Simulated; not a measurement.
Na₂Te: hydrostatic pressure series

All numbers below come from DFT PBEsol, scalar-relativistic, plane waves, PAW. Settings: 420 eV cutoff, 6×6×6 k-mesh, Gaussian smearing of 0.02 eV, no spin polarisation.

Reference structure (relaxed):

```
CELL_PARAMETERS angstrom
0.00000 3.62276 3.62276
3.62276 0.00000 3.62276
3.62276 3.62276 0.00000
ATOMIC_POSITIONS crystal
Na 0.25000 0.25000 0.25000
Na 0.75000 0.75000 0.75000
Te 0.00000 0.00000 0.00000
```

Cell and atoms are relaxed at each pressure within the symmetry of the start, at zero temperature, so transitions that lower the symmetry aren't seen. The k-mesh given is that at zero pressure and may differ at others. a, b and c are the lengths of the cell vectors above. Gaps are Kohn–Sham gaps over the whole zone.

Spin-orbit coupling is left out, which matters for the bands and energies of heavy elements.

```csv
P (GPa),V (Å³/atom),V/V0,a (Å),b (Å),c (Å)
-3,40.54,1.279,5.561,5.561,5.561
0,31.70,1.000,5.123,5.123,5.123
3,28.25,0.891,4.931,4.931,4.931
8,25.03,0.790,4.736,4.736,4.736
15,22.40,0.707,4.563,4.563,4.563
30,19.21,0.606,4.336,4.336,4.336
60,16.08,0.507,4.086,4.086,4.086
```

**Question.** What bulk modulus and pressure derivative fit these points?

**Answer.** A third-order Birch–Murnaghan fit gives B0 = 20 GPa and B0' = 4.3.

**Question.** What does pressure do to the gap?

**Answer.** The gaps are 1.48 eV at -3 GPa, 2.02 eV at 0 GPa, 2.34 eV at 3 GPa, 2.72 eV at 8 GPa, 2.66 eV at 15 GPa, 2.42 eV at 30 GPa, 2.03 eV at 60 GPa.

Time and hardware: 13 of the runs behind this (inputs of 3 atoms) needed 4.8 to 15 s of wall time each (median 10 s), on one thread of Arm Neoverse V1 or Intel Xeon Platinum 8259CL (Skylake/Cascade Lake). Among them: PBEsol cell relaxation, 10 s. Launch command: `dft run input.yaml --threads 1 --pin off --max-ram 2560MiB --backend cpu --events-out ev --progress --plain --runs-dir out`. The hosts were shared, and the program was a development build.
